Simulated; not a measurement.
# A run on SiO$_{2}$ that went wrong

Intended: SiO$_{2}$, PBE, plane waves and PAW. The input:

```yaml
crystal:
  lattice:
    - [-2.37405, 2.37405, 3.744]
    - [2.37405, -2.37405, 3.744]
    - [2.37405, 2.37405, -3.744]
  atoms:
    - { symbol: Si, position: [0.0, 0.0, 0.0], spin: 2.0 }
    - { symbol: Si, position: [0.75, 0.25, 0.5] }
    - { symbol: O, position: [0.99838, 0.625, 0.87338] }
    - { symbol: O, position: [0.375, 0.24838, 0.37338] }
    - { symbol: O, position: [0.75162, 0.125, 0.12662] }
    - { symbol: O, position: [0.875, 0.00162, 0.62662] }
basis:
  ecutwfc: 420
kpoints:
  mp_grid: { grid: [8, 8, 8] }
hamiltonian:
  xc: pbe
scf:
  occupations: { method: gaussian, width: 0.02 }
output:
  forces: true
  stress: true
  eigenvalues: true
  populations: true
magnetization:
  spin_polarized: false
```

Command:

```bash
dft run input.yaml --threads 1 --pin off --max-ram 2560MiB --backend cpu --events-out ev --progress --plain --runs-dir out
```

From the log:

```text
Error: inconsistent input (magnetization.spin_polarized): false but per-atom `spin:`, `per_species`, `initial_magnetization`, `magnetic_field`, or `spin_locking` is set
```

Question: Why did this happen?

Answer: The fault is starting moments without spin polarisation. Moments need two spin channels. The cure is the moments removed, as this run is meant to be without spin (a magnetic crystal would need spin polarisation switched on instead).

Mended input, as a difference:

```diff
 crystal:
   atoms:
-    - { symbol: Si, position: [0.0, 0.0, 0.0], spin: 2.0 }
+    - { symbol: Si, position: [0.0, 0.0, 0.0] }
-magnetization:
-  spin_polarized: false
```

With the mended input the run converges and gives a pressure of 3.52 GPa, a largest force of 0.131 eV/Å, a gap on the mesh of 6.04 eV.

Time of the mended run: 15 s on 1 thread of Arm Neoverse V2, with other jobs on the host, peak memory 0.35 GiB.

This form isn't the usual stable structure of the compound.